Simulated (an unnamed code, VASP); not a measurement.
AgCl: VASP beside the unnamed code

```
Ag Cl
1.0
     0.00000    2.72448    2.72448
     2.72448    0.00000    2.72448
     2.72448    2.72448    0.00000
Ag Cl
1 1
Direct
  0.50000 0.50000 0.50000
  0.00000 0.00000 0.00000
```

Alike in both runs: task relaxation of cell and atoms; functional PBEsol; k mesh 8 × 8 × 8; no spin polarisation.

|  | VASP | unnamed code |
| --- | --- | --- |
| version | VASP 6.6.1 | unnamed code |
| potentials or method | VASP PAW PBE potentials, release 64 (Ag, Cl) | scalar-relativistic, plane waves, PAW |
| plane-wave cutoff (eV) | 600 | 420 |
| occupations | gaussian, width 0.01 eV | fixed |
| valence electrons in the cell | 18 | 26 |

```csv
,VASP,unnamed code,unnamed code less VASP
"gap on the k mesh at the Fermi level, each at its own relaxed structure (eV)",0.72,0.72,+0.002
relaxed volume (Å³/atom),20.18,20.21,+0.026
relaxed cell length with the largest relative difference (Å),3.850,3.852,+0.0016
```

The two sets of potentials don't hold the same shells in valence.

Caveats: the PAW data sets were made with another functional, which shifts forces and pressure a little (VASP). A k mesh can miss the band edges.

Time and hardware:

- unnamed code: 7 s of wall time on 1 thread (processor not recorded), started by `dft run input.yaml --threads 1 --pin off --max-ram 1228MiB --backend cpu --events-out ev --progress --plain --runs-dir out`.

Each time is that of a single run on a host shared with other jobs, which can slow it. The unnamed code's time covers its whole relaxation, of 3 steps. The unnamed code was a development build. These times show the scale of the cost.
